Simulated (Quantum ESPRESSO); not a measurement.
# BiO: zone-centre phonons under several settings

```
Bi O
1.0
     1.99990    1.15464    3.12233
    -1.99990    1.15464    3.12233
     0.00000   -2.30928    3.12233
Bi O
1 1
Direct
  0.00727 0.00727 0.00727
  0.26773 0.26773 0.26773
```

The cell comes from a database or a generator and needn't be the stable form of this composition.

All runs used Quantum ESPRESSO 7.5; k mesh 7 × 7 × 7; relaxed cell; no spin polarisation; cutoff 1143 eV; occupations cold, width 0.2 eV.

| level | potentials | volume (Å³/atom) | lowest optical mode without the field (cm⁻¹) | highest optical mode without the field (cm⁻¹) |
| --- | --- | --- | --- | --- |
| LDA | PseudoDojo 0.4.1 SR LDA standard | 20.10 | 166 | 183 |
| PBE | PseudoDojo 0.4.1 SR PBE standard | 21.74 | 123 | 157 |
| PBEsol | PseudoDojo 0.4.1 SR PBEsol standard | 20.72 | 156 | 180 |
| RPBE | PseudoDojo 0.4.1 SR PBE standard | ? | ? | ? |
| WC | PseudoDojo 0.4.1 SR PBE standard | 20.75 | 159 | 183 |
| PW91 | PseudoDojo 0.4.1 SR PBE standard | 21.71 | 140 | 161 |
| vdW-DF-cx | PseudoDojo 0.4.1 SR PBE standard | 20.52 | 165 | 172 |

Q: What stands in the row left open?

A: Volume 22.32 Å³/atom; lowest optical mode without the field 92 cm⁻¹; highest optical mode without the field 132 cm⁻¹.

Caveats: the mesh is thin for the phonons of a metal; an odd number of electrons without spin polarisation forces a metal; a magnetic or distorted state may lie lower; the potentials were made for another functional, which shifts forces and pressure (some runs).

For the row left open. Caveat: the mesh is thin for the phonons of a metal; the potentials were made for another functional, which shifts forces and pressure; an odd number of electrons without spin polarisation forces a metal; a magnetic or distorted state may lie lower.

Wall time of the runs: PW91 phonon run, 7.8 min; LDA phonon run, 8 min; PBE phonon run, 8.1 min; WC phonon run, 8.1 min; PBEsol phonon run, 8.2 min; RPBE phonon run, 8.8 min; vdW-DF-cx phonon run, 11 min. They ran on 4 MPI ranks of Arm Neoverse V1. Each time covers all that its run computed. The hosts were shared, so the times are rough.
